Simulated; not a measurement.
Runs of the program on MnH2O2 (Pyrochroite). Symmetry: P-3m1, No. 164, trigonal system. The conventional cell has a = 3.250 Å, b = 3.250 Å, c = 4.480 Å, α = 90.00°, β = 90.00°, γ = 120.00°. Around Mn (site symmetry -3m) lie 6 O at 2.13 Å. O (site symmetry 3m) has 1 H at 0.99 Å as nearest neighbours. H (site symmetry 3m) has 1 O at 0.99 Å as nearest neighbours.

| spin | fixed moment (μB) | pressure (GPa) | moment (μB) | largest force (eV/Å) |
| --- | --- | --- | --- | --- |
| collinear, ferromagnetic start | 4.0 | (b) | 4.00 | 0.63 |
| collinear, ferromagnetic start | 2.0 | -8.1 | 2.00 | 0.41 |
| collinear, ferromagnetic start | 8.0 | 53.3 | 8.00 | 3.30 |
| collinear, ferromagnetic start | 5.0 | 10.9 | 5.00 | 1.32 |
| collinear, program default start | 0.0 | (c) | 0.00 | 0.51 |
| collinear, ferromagnetic start | 6.0 | 24.2 | 6.00 | 0.45 |
| collinear, ferromagnetic start | 3.0 | (a) | 3.00 | 0.39 |
| collinear, ferromagnetic start | 1.0 | -7.4 | 1.00 | 0.51 |

Alike in all rows: task single point; level PBE; potentials or basis built-in PAW; cell as given; k mesh 8 × 8 × 5; cutoff (eV) 420; smearing fermi-dirac 0.05 eV.

Task: Estimate the missing entries.

Result: (a) -2.3; (b) 3.6; (c) -12.6.

Caveats: the total moment is fixed, so each spin has its own Fermi level; the thresholds are loose for stress; a cell with one magnetic atom can't hold antiferromagnetic order, which such compounds often take (some runs); forces of over 1 eV/Å show positions far from the minimum, so gaps and moduli don't describe the material at rest (some runs); the pressure on the cell as given is tens of GPa (some runs).

Cost: 8 timed runs behind this (PBE single point; inputs of 5 atoms) needed 1.5 to 15 s of wall time each (median 3.4 s), on 2 threads of Intel Xeon Platinum 8259CL (Skylake/Cascade Lake). Launch command: `dft run input.yaml --threads 2 --pin off --max-ram 5632MiB --backend cpu --events-out ev --progress --plain --runs-dir out`. The hosts were shared with other jobs. The program was a development build.
